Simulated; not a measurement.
A plane-wave DFT run (scalar-relativistic PAW potentials unless the input names others): input and command.

```yaml
crystal:
  lattice:
    - [-1.7067091301, 2.4241684268, 1.7201900328]
    - [1.7067091301, -2.4241684268, 1.7201900328]
    - [1.7067091301, 2.4241684268, -1.7201900328]
  atoms:
    - { symbol: P, position: [0.774434412, 0.024434412, 0.75] }
    - { symbol: P, position: [0.225565588, 0.975565588, 0.25] }
basis:
  ecutwfc: 500
kpoints:
  mp_grid: { grid: [18, 18, 18] }
hamiltonian:
  xc: r2scan
scf:
  occupations: { method: gaussian, width: 0.1 }
  mixing: { algorithm: anderson, beta: 0.001, ndim: 1 }
  max_iter: 60
output:
  forces: true
  eigenvalues: true
  stress: true
```

```bash
dft run input.yaml --threads 1 --pin off --max-ram 2560MiB --backend cpu --events-out ev --progress --plain --runs-dir out
```

Abridged log:
```
Basis set: ecut = 500 eV, 725 PW (Γ), exchange–correlation on 100×100×100 points (64 copies of the dense FFT grid, shifted against one another)
Bands: 9, of which v1, the nominal top of the filled ones, is band 5 counted from 1 (4 counted from 0)
Symmetry: 8 space group operations
k-points: 865 of 5832
SCF iter   1: F=—  HF=-1518.010836 eV  |F-HF|=—  |Δ(HF+E_count)|=         —  Δρ=6.13e-3  dr2=5.75e-3  dr2_τ=1.41e-2  ethr=1.77e-3  ⟨swp⟩=6.2  Hψ=67852  notcnv=0
SCF iter   2: F=—  HF=-1518.061495 eV  |F-HF|=—  |Δ(HF+E_count)|=   5.07e-2  Δρ=6.67e-3  dr2=6.87e-3  dr2_τ=1.36e-4  ethr=5.75e-5  ⟨swp⟩=2.0  Hψ=22470  notcnv=0  defer=18
SCF iter   3: F=—  HF=-1518.061584 eV  |F-HF|=—  |Δ(HF+E_count)|=   8.86e-5  Δρ=6.67e-3  dr2=6.86e-3  dr2_τ=1.40e-4  ethr=5.75e-5  ⟨swp⟩=1.0  Hψ=7766  notcnv=0  defer=18
SCF iter   4: F=—  HF=-1518.061588 eV  |F-HF|=—  |Δ(HF+E_count)|=   4.60e-6  Δρ=6.67e-3  dr2=6.86e-3  dr2_τ=1.39e-4  ethr=5.75e-5  ⟨swp⟩=1.0  Hψ=7766  notcnv=0  defer=18
SCF iter   5: F=—  HF=-1518.061592 eV  |F-HF|=—  |Δ(HF+E_count)|=   3.72e-6  Δρ=6.66e-3  dr2=6.85e-3  dr2_τ=1.39e-4  ethr=5.75e-5  ⟨swp⟩=1.0  Hψ=7766  notcnv=0  defer=18
SCF iter   6: F=—  HF=-1518.061596 eV  |F-HF|=—  |Δ(HF+E_count)|=   4.29e-6  Δρ=6.66e-3  dr2=6.84e-3  dr2_τ=1.39e-4  ethr=5.75e-5  ⟨swp⟩=1.0  Hψ=7766  notcnv=0  defer=18
SCF iter   7: F=—  HF=-1518.061600 eV  |F-HF|=—  |Δ(HF+E_count)|=   3.97e-6  Δρ=6.65e-3  dr2=6.83e-3  dr2_τ=1.39e-4  ethr=5.75e-5  ⟨swp⟩=1.0  Hψ=7766  notcnv=0  defer=18
SCF iter   8: F=—  HF=-1518.061605 eV  |F-HF|=—  |Δ(HF+E_count)|=   4.25e-6  Δρ=6.65e-3  dr2=6.82e-3  dr2_τ=1.38e-4  ethr=5.75e-5  ⟨swp⟩=1.0  Hψ=7766  notcnv=0  defer=18
   ...
SCF iter  28: F=-1518.063490 eV  HF=-1518.061665 eV  |F-HF|=1.83e-3  |Δ(HF+E_count)|=   3.13e-6  Δρ=6.55e-3  dr2=6.62e-3  dr2_τ=1.34e-4  ethr=5.75e-5  ⟨swp⟩=1.0  Hψ=7786  notcnv=0  defer=18
SCF iter  29: F=-1518.063491 eV  HF=-1518.061668 eV  |F-HF|=1.82e-3  |Δ(HF+E_count)|=   3.13e-6  Δρ=6.55e-3  dr2=6.61e-3  dr2_τ=1.33e-4  ethr=5.75e-5  ⟨swp⟩=1.0  Hψ=7800  notcnv=0  defer=18
SCF iter  30: F=-1518.063491 eV  HF=-1518.061671 eV  |F-HF|=1.82e-3  |Δ(HF+E_count)|=   3.12e-6  Δρ=6.54e-3  dr2=6.60e-3  dr2_τ=1.33e-4  ethr=5.75e-5  ⟨swp⟩=1.0  Hψ=7793  notcnv=0  defer=18
SCF iter  31: F=-1518.063492 eV  HF=-1518.061674 eV  |F-HF|=1.82e-3  |Δ(HF+E_count)|=   3.12e-6  Δρ=6.54e-3  dr2=6.59e-3  dr2_τ=1.33e-4  ethr=1.00e-5  ⟨swp⟩=2.3  Hψ=30908  notcnv=0
Mixer restart at iter 31: flushing history
iteration 31: the SCF's residuals had fallen too slowly under its mixing. It goes on by minimising its free energy, and can end on another state than longer mixing would; under `scf.algorithm: density_mixing` no SCF does so, but by `scf.convergence.dm_fallback`
SCF iter  32: F=—  HF=-1518.063786 eV  |F-HF|=—  |Δ(HF+E_count)|=   2.11e-3  Δρ=3.31e-4  dr2=3.30e-5  dr2_τ=7.56e-7  ethr=1.00e-5  ⟨swp⟩=4.1  Hψ=98469  notcnv=0
SCF iter  33: F=—  HF=-1518.063787 eV  |F-HF|=—  |Δ(HF+E_count)|=   3.65e-7  Δρ=5.39e-5  dr2=8.29e-7  dr2_τ=3.50e-8  ethr=3.30e-7  ⟨swp⟩=3.0  Hψ=43108  notcnv=0
SCF iter  34: F=-1518.063786 eV  HF=-1518.063786 eV  |F-HF|=3.57e-10  |Δ(HF+E_count)|=   1.91e-7  Δρ=3.27e-6  dr2=2.63e-9  dr2_τ=8.79e-11  ethr=1.00e-9  ⟨swp⟩=3.7  Hψ=28617  notcnv=0
SCF iter  35: F=-1518.063786 eV  HF=-1518.063786 eV  |F-HF|=3.56e-10  |Δ(HF+E_count)|=  2.27e-12  Δρ=3.27e-6  dr2=2.63e-9  dr2_τ=8.79e-11  ethr=2.63e-11  ⟨swp⟩=1.9  Hψ=29271  notcnv=0
SCF 1 converged in 35 iterations: F = -1518.063786 eV  dr2 = 2.63e-9
SCF converged after 35 iterations
Free energy (F): -1518.063786 eV
Harris-Foulkes:  -1518.063786 eV  (|F-HF|=3.56e-10)
Internal energy: -1518.061658 eV  (E = F + TS)
E sigma→0 (E₀):  -1518.062722 eV
Entropy (-TS):   -0.002129 eV (-1.064 meV/atom)
Fermi energy:    11.650270 eV
--- Forces (eV/Å), atoms counted from 1 ---
  atom   1  P      0.00000000     0.00000000     0.10678661
  atom   2  P      0.00000000     0.00000000    -0.10678661
--- Stress (GPa, compression-positive) ---
        4.184235       0.000000       0.000000
        0.000000       4.309789       0.000000
        0.000000       0.000000       4.249252
  P = ⅓ Tr σ = 4.2478 GPa (42.478 kbar)
```

One setting here is unusual or wrong in general: mixing far too weak (scf.mixing: not typed → {"algorithm": "anderson", "beta": 0.001, "ndim": 1}). For this cell it did little harm to the result: the run converged in 35 SCF iterations (reference: 6) with an energy at zero smearing within 0.01 meV/atom of the reference's, pressure 4.25 GPa, largest force 0.107 eV/Å, no gap on the mesh. A reference run from the same start on usual settings converged with pressure 4.25 GPa, largest force 0.107 eV/Å, no gap on the mesh.

The run took 69 s on 1 thread of Intel(R) Xeon(R) Platinum 8488C (Sapphire Rapids) (shared host), peak memory 0.98 GiB.